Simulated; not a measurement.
# SrF2: how the settings move a single-point run

How sensitive is a single-point run of SrF2 to its settings? A reference run comes first, then one run with altered input.

Computed with an electronic-structure code (reference: DFT, r2SCAN, PAW with the program's default frozen-core files, scalar-relativistic, unless a step's input says otherwise).

## Step 1: Starting point

Symmetry: Fm-3m, No. 225, cubic system. The conventional cell has a = 5.894 Å, b = 5.894 Å, c = 5.894 Å, α = 90.00°, β = 90.00°, γ = 90.00°. Sr (site symmetry m-3m) is surrounded by 8 F at 2.55 Å. F (site symmetry -43m) is surrounded by 4 Sr at 2.55 Å.

As a file:

```cif
data_structure
_symmetry_space_group_name_H-M 'P 1'
_symmetry_Int_Tables_number 1
_cell_length_a 4.1674
_cell_length_b 4.1674
_cell_length_c 4.1674
_cell_angle_alpha 60.000
_cell_angle_beta 60.000
_cell_angle_gamma 60.000
_cell_volume 51.18
loop_
_atom_site_label
_atom_site_type_symbol
_atom_site_fract_x
_atom_site_fract_y
_atom_site_fract_z
_atom_site_occupancy
Sr1 Sr 0.00000 0.00000 0.00000 1
F1 F 0.75000 0.75000 0.75000 1
F2 F 0.25000 0.25000 0.25000 1
```

## Step 2: Reference

Input file input.yaml:

```yaml
crystal:
  lattice:
    - [0.0, 2.946823019, 2.946823019]
    - [2.946823019, 0.0, 2.946823019]
    - [2.946823019, 2.946823019, 0.0]
  atoms:
    - { symbol: Sr, position: [0.0, 0.0, 0.0] }
    - { symbol: F, position: [0.75, 0.75, 0.75] }
    - { symbol: F, position: [0.25, 0.25, 0.25] }
kpoints:
  mp_grid: { grid: [7, 7, 7] }
scf:
  occupations: { method: fermi_dirac, width: 0.03 }
hamiltonian:
  xc: r2scan
  pseudopotentials: { kind: paw }
output:
  forces: true
  stress: true
  eigenvalues: true
  efg: { contact_densities: true }
  write_density: true
  write_potential: true
  elf: true
  volumetric_format: npy
```

On the command line:

```console
$ dft run input.yaml --threads 1 --pin off --max-ram 4096MiB --backend cpu --events-out ev --progress --plain --runs-dir out
```

Excerpt of the output:

```text
[...]
Basis set: ecut = 500 eV, 1291 PW (Γ), exchange–correlation on 128×128×128 points (64 copies of the dense FFT grid, shifted against one another)
[...]
k-points: 20 of 343
[...]
SCF iter   1: F=—  HF=-5181.447280 eV  |F-HF|=—  |Δ(HF+E_count)|=         —  Δρ=8.70e-3  dr2=3.92e-2  dr2_τ=6.46e-2  ethr=1.77e-3  ⟨swp⟩=8.8  Hψ=2185  notcnv=0
preconditioner: auto → none  [insulator: Δε(μ)=7.641 eV  Ē_g=18.477 eV  σ=0.030 eV  W_gap=1.00  n_scr=14 (ndim 8)  ℏωp=24.3 eV  f_vac=0.130  D(μ)=0.00/eV (n_scr^D=0)  ε∞_Penn≈2.7]
SCF iter   2: F=—  HF=-5181.525494 eV  |F-HF|=—  |Δ(HF+E_count)|=   7.82e-2  Δρ=6.52e-3  dr2=7.66e-3  dr2_τ=2.01e-3  ethr=1.63e-4  ⟨swp⟩=3.0  Hψ=850  notcnv=0
[...]
SCF iter   5: F=—  HF=-5181.523601 eV  |F-HF|=—  |Δ(HF+E_count)|=   5.20e-6  Δρ=2.15e-5  dr2=9.44e-8  dr2_τ=4.04e-8  ethr=3.09e-8  ⟨swp⟩=2.0  Hψ=553  notcnv=0
SCF iter   6: F=-5181.523601 eV  HF=-5181.523601 eV  |F-HF|=2.45e-8  |Δ(HF+E_count)|=   8.91e-8  Δρ=8.55e-6  dr2=2.12e-8  dr2_τ=1.60e-8  ethr=3.93e-10  ⟨swp⟩=7.2  Hψ=2315  notcnv=0
[...]
SCF converged after 6 iterations
Free energy (F): -5181.523601 eV
[...]
E sigma→0 (E₀):  -5181.523601 eV
Fermi energy:    5.821083 eV
[...]
  P = ⅓ Tr σ = -3.4780 GPa (-34.780 kbar)
[...]
```

Run time: 4.5 s. Hardware: 1 thread of Arm Neoverse V2, shared host; peak memory 0.44 GiB.

## Step 3: Again, with occupations.method tetrahedron, chi_scale 0.3, ecutwfc 58.8 Ry, width left out

input.yaml, as its differences from that of step 2:

```diff
@@ -12,3 +12,4 @@
 scf:
-  occupations: { method: fermi_dirac, width: 0.03 }
+  occupations: { method: tetrahedron }
+  initial_density: { chi_scale: 0.3 }
 hamiltonian:
@@ -25 +26,3 @@
   volumetric_format: npy
+basis:
+  ecutwfc: "58.8 Ry"
```

On the command line:

```console
$ dft run input.yaml --threads 1 --pin off --max-ram 4096MiB --backend cpu --events-out ev --progress --plain --runs-dir out
```

Output:

```text
Warning: output.forces, output.stress, relax.cell or npt_langevin: where a Kohn–Sham band that disperses or a degenerate level is filled in part under the method tetrahedron, the forces or the stress that this run publishes need not agree with its energy (scf.occupations.method in the input reference, under Limitations); prefer a smearing scheme for the forces or the stress
Sr: output.efg is read without spin–orbit coupling, which moves field gradients at and beside such atoms by some per cent and up to a factor of two; PAW files take it under magnetization.noncollinear and magnetization.spin_orbit
Engine: dft
Pseudopotentials: kind: paw
Pseudopotential: Sr, paw, valence charge 10, recommended cutoff 500 eV (meta_gga)
Pseudopotential: F, paw, valence charge 7, recommended cutoff 500 eV (meta_gga)
Functional definition: r2SCAN
  parameter k0 = 0.174
  parameter k1 = 0.065
  parameter a1 = 4.9479
  exchange = r2scan_x(k0 = k0, k1 = k1, a1 = a1)
  correlation = r2scan_c
Crystal: 3 atoms, lattice volume = 51.179 Å³
Basis set: ecut = 800.0147556320471 eV, 2685 PW (Γ), exchange–correlation on 160×160×160 points (64 copies of the dense FFT grid, shifted against one another)
Bands: 16, of which v1, the nominal top of the filled ones, is band 12 counted from 1 (11 counted from 0)
Symmetry: 48 space group operations
Space group: Fm-3m (ITA 225), of the structure as read, at distance tolerance 3.7e-5 Å
k-points: 20 of 343
Non-local potential: Sr, projectors of the file, l = 0: 3, l = 1: 2, l = 2: 2
Non-local potential: F, projectors of the file, l = 0: 2, l = 1: 2, l = 2: 1
PAW form: soft (Blöchl's): semilocal exchange-correlation on the pseudo side does not see the compensation charge
PAW frozen core: Sr, regenerated for the run's functional (the file was generated under x = pbe(κ = 0.804, μ = 0.2195149727645171), c = pbe(β = 0.06672455060314922))
PAW frozen core: F, regenerated for the run's functional (the file was generated under x = pbe(κ = 0.804, μ = 0.2195149727645171), c = pbe(β = 0.06672455060314922))
PAW one-centre angular grid: Sr, 302 points (default); XC on 160 Gauss nodes
PAW one-centre angular grid: F, 302 points (default); XC on 160 Gauss nodes
Initial density: superposition of atomic densities (chi_scale 0.3, normalization cell, long waves kept (reshape's long-wave potential 0.00 eV rms))
Initial wavefunctions: pseudopotential atomic-orbital guess
Functional: x = r2scan, c = r2scan; τ floored in thin density (d = 2e-4 eV/Å³)
SCF iter   1: F=—  HF=-5253.600923 eV  |F-HF|=—  |Δ(HF+E_count)|=         —  Δρ=9.54e-1  dr2=5.92e2  dr2_τ=2.97e1  ethr=3.10e-3  ⟨swp⟩=11.3  Hψ=2856  notcnv=0
preconditioner: auto → Kerker (q_TF=auto, 2.405 Å⁻¹)  [metal: no gap  n_scr=14 (ndim 8)  ℏωp=20.8 eV  f_vac=0.056]
SCF iter   2: F=—  HF=-5190.044084 eV  |F-HF|=—  |Δ(HF+E_count)|=    6.36e1  Δρ=3.80e-1  dr2=3.66e1  dr2_τ=2.92e1  ethr=3.10e-3  ⟨swp⟩=6.5  Hψ=1554  notcnv=0  defer=2
preconditioner: auto → none  [insulator: Δε(μ)=12.988 eV  Ē_g=23.906 eV  n_scr=14 (ndim 8)  ℏωp=25.4 eV  f_vac=0.048  ε∞_Penn≈2.1]
SCF iter   3: F=—  HF=-5183.541657 eV  |F-HF|=—  |Δ(HF+E_count)|=    6.50e0  Δρ=1.29e-1  dr2=6.04e0  dr2_τ=1.18e0  ethr=3.10e-3  ⟨swp⟩=4.3  Hψ=1077  notcnv=0
SCF iter   4: F=—  HF=-5181.942135 eV  |F-HF|=—  |Δ(HF+E_count)|=    1.60e0  Δρ=3.45e-2  dr2=9.51e-1  dr2_τ=7.16e-2  ethr=3.10e-3  ⟨swp⟩=3.6  Hψ=873  notcnv=0
SCF iter   5: F=—  HF=-5181.581946 eV  |F-HF|=—  |Δ(HF+E_count)|=   3.60e-1  Δρ=1.32e-2  dr2=1.29e-1  dr2_τ=6.86e-3  ethr=3.10e-3  ⟨swp⟩=4.2  Hψ=825  notcnv=0
SCF iter   6: F=—  HF=-5181.543033 eV  |F-HF|=—  |Δ(HF+E_count)|=   3.89e-2  Δρ=3.65e-3  dr2=1.38e-2  dr2_τ=1.20e-3  ethr=5.38e-4  ⟨swp⟩=3.3  Hψ=632  notcnv=0
SCF iter   7: F=—  HF=-5181.538366 eV  |F-HF|=—  |Δ(HF+E_count)|=   4.67e-3  Δρ=1.77e-3  dr2=2.49e-3  dr2_τ=1.58e-4  ethr=5.75e-5  ⟨swp⟩=3.3  Hψ=657  notcnv=0
SCF iter   8: F=—  HF=-5181.537441 eV  |F-HF|=—  |Δ(HF+E_count)|=   9.25e-4  Δρ=1.57e-4  dr2=2.50e-5  dr2_τ=3.26e-6  ethr=1.04e-5  ⟨swp⟩=3.7  Hψ=673  notcnv=0
SCF iter   9: F=—  HF=-5181.537421 eV  |F-HF|=—  |Δ(HF+E_count)|=   1.91e-5  Δρ=7.08e-5  dr2=3.32e-6  dr2_τ=2.07e-7  ethr=1.04e-7  ⟨swp⟩=4.2  Hψ=711  notcnv=0
SCF iter  10: F=-5181.537420 eV  HF=-5181.537420 eV  |F-HF|=1.59e-8  |Δ(HF+E_count)|=   1.23e-6  Δρ=8.62e-6  dr2=1.96e-8  dr2_τ=2.63e-9  ethr=4.17e-10  ⟨swp⟩=8.5  Hψ=2716  notcnv=0
SCF 1 converged in 10 iterations: F = -5181.537420 eV  dr2 = 1.96e-8
SCF converged after 10 iterations
Stability not checked: this state was not tested for a lower state beside it, because cold or Methfessel-Paxton smearing, or corrected tetrahedra, fill the levels in a way that the test cannot read (fill_not_monotonic; see scf.lower_state_search)
Free energy (F): -5181.537420 eV
Harris-Foulkes:  -5181.537420 eV  (|F-HF|=1.59e-8)
Internal energy: -5181.537420 eV  (E = F + TS)
E sigma→0 (E₀):  -5181.537420 eV
Fermi energy:    2.103894 eV
--- Per-component energies (eV) ---
  E_band       = -176.368267
  E_kinetic    = 663.445607
  E_local      = -1843.958064  (includes V_loc(G=0)·N_el)
  E_nonlocal   = 346.267131
  E_hartree    = 612.045789
  E_xc         = -324.028731
  E_vxc        = -413.194213  (∫ρ·V_xc dr)
  E_paw        = -3121.338362  (= ΣΔE_a)
  E_vpaw       = -179.992215  (= ΣTr[D̂ρ^β])
  E_aug_tail   = 0.000157  (compensation charges beyond the density's cutoff)
  E_vtau       = 26.965540  (kinetic-family band-sum trace: ∫τ·v_τ [+ j·A + Jᵃ·Aᵃ] dr)
  E_ewald      = -1513.762127
  E_core_change = -0.208820  (= ΣΔE_core)
  E_smearing   = -0.000000  (= −TS)
  E_closure    = -0.000000  (closes the sum)
  Σ components = -5181.537420   (vs F -5181.537420, Δ=0.00e0)
--- Forces (eV/Å), atoms counted from 1 ---
  atom   1  Sr    -0.00000000     0.00000000    -0.00000000
  atom   2  F      0.00000000     0.00000000     0.00000000
  atom   3  F      0.00000000     0.00000000     0.00000000
  max |Σ_I F_I| component: 9.25e-18 eV/Å
--- Stress (GPa, compression-positive) ---
       -3.491945      -0.000000       0.000000
        0.000000      -3.491945      -0.000000
        0.000000       0.000000      -3.491945
  P = ⅓ Tr σ = -3.4919 GPa (-34.919 kbar)
--- Band table (eV; the first three rows and the last of 20) ---
  k-point 0: bands = ["-29.0124", "-18.3168", "-17.9643", "-10.2988", "-10.2988", "-10.2988", "0.5706", "0.5706", "0.5706", "2.0180", "2.0180", "2.0180", "9.4413", "12.8378", "12.8378", "15.2283"]
  k-point 1: bands = ["-29.0036", "-18.3303", "-17.9908", "-10.3115", "-10.3115", "-10.2871", "0.6489", "0.6489", "0.7295", "1.8497", "1.9625", "1.9625", "9.9084", "12.8317", "12.8317", "15.0023"]
  k-point 2: bands = ["-28.9836", "-18.3443", "-18.0683", "-10.3397", "-10.3397", "-10.2559", "0.8358", "0.8358", "1.0844", "1.5302", "1.8313", "1.8313", "10.9680", "12.8398", "12.8398", "14.4438"]
  k-point 19: bands = ["-28.9506", "-18.3030", "-18.2570", "-10.4551", "-10.3021", "-10.2158", "0.5842", "0.9165", "1.4388", "1.5640", "1.9314", "2.0347", "11.0489", "13.3632", "13.4187", "13.7818"]
```

Run time: 8.3 s. Hardware: 1 thread of Arm Neoverse V2, shared host; peak memory 0.59 GiB.

Changing the smearing, start and cutoff moves the energy by -4.6 meV/atom (σ→0 values). Cost: 10 SCF cycles against 6, 8.3 s against 4.5 s.

## Step 4: Side by side

```tsv
run	ending	energy change	pressure (GPa)	gap (eV)	force (eV/Å)	cycles	time
reference	converged	0	-3.5	7.34	0.00	6	4.5 s
1: occupations.method tetrahedron, chi_scale 0.3, ecutwfc 58.8 Ry, width left out	converged	-4.6 meV/atom (σ→0)	-3.5	7.34	0.00	10	8.3 s
```

Residual by cycle in the longest SCF loop of each run; runs are numbered as in the table. The quantity is the density residual dr2, in eV.

```tsv
cycle	reference	run 1
1	0.0392	592
2	0.00766	36.6
3	6.0e-4	6.04
4	7.4e-6	0.951
5	9.4e-8	0.129
6	2.1e-8	0.0138
7	-	0.00249
8	-	2.5e-5
9	-	3.3e-6
10	-	2.0e-8
```

Changing the smearing, start and cutoff moves the energy by -4.6 meV/atom (σ→0 values). Cost: 10 SCF cycles against 6, 8.3 s against 4.5 s.

The gaps are Kohn-Sham values of a semilocal functional, not quasiparticle or optical gaps.
